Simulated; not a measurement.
Crystal: CuO.

```xyz
4
Lattice="0.0000 -2.1166 -2.1166 -2.1166 0.0000 -2.1166 2.1166 2.1166 -4.2331" Properties=species:S:1:pos:R:3 pbc="T T T"
Cu    0.0233   -0.0336   -4.1419
Cu    0.0233    2.0829   -6.2584
O    -0.0233    0.0336   -6.4409
O    -0.0233    0.0336   -2.2078
```

The cell comes from a database or a generator and needn't be the stable form of this composition.

Base run:

| Property | Result |
| --- | --- |
| Program | unnamed code |
| Functional | PBE |
| Potentials or basis | PseudoDojo standard (PBE files) |
| Cutoff | 1252 eV |
| Density cutoff | 5007 eV |
| k mesh | 10 × 10 × 6 |
| Occupations | fermi-dirac, width 0.05 eV |
| Spin | no spin polarisation |

Its results: band gap on the k mesh none (metal or under the smearing width); pressure 5.4 GPa; largest force 1.192 eV/Å.

Question: The run is repeated on the same cell with these changes: functional from PBE to r2SCAN; potentials or basis from PseudoDojo standard (PBE files) to built-in PAW; cutoff from 1252 eV to 500 eV (not typed: the program's choice for these potentials). What comes out?

Answer: Band gap on the k mesh none (metal or under the smearing width); pressure -2.0 GPa; largest force 1.214 eV/Å.

Caveats: the run has no spin polarisation; semilocal functionals often make such compounds metallic where correlation or magnetic order opens a gap, which also shifts bond lengths; forces of over 1 eV/Å show positions far from the minimum, so gaps and moduli don't describe the material at rest; the PAW data sets come from PBE, with cores solved anew for the run's functional, which leaves a small shift of forces and pressure (some runs).

Timing: of two timed runs behind this (inputs of 4 atoms), the shorter took 89 s of wall time and the longer 90 s, on 2 threads of Arm Neoverse V1. Of these: PBE band structure, 90 s. Launch command: `dft run input.yaml --threads 2 --pin off --max-ram 5632MiB --backend cpu --events-out ev --progress --plain --runs-dir out`. The hosts were shared with other jobs. The program was a development build.
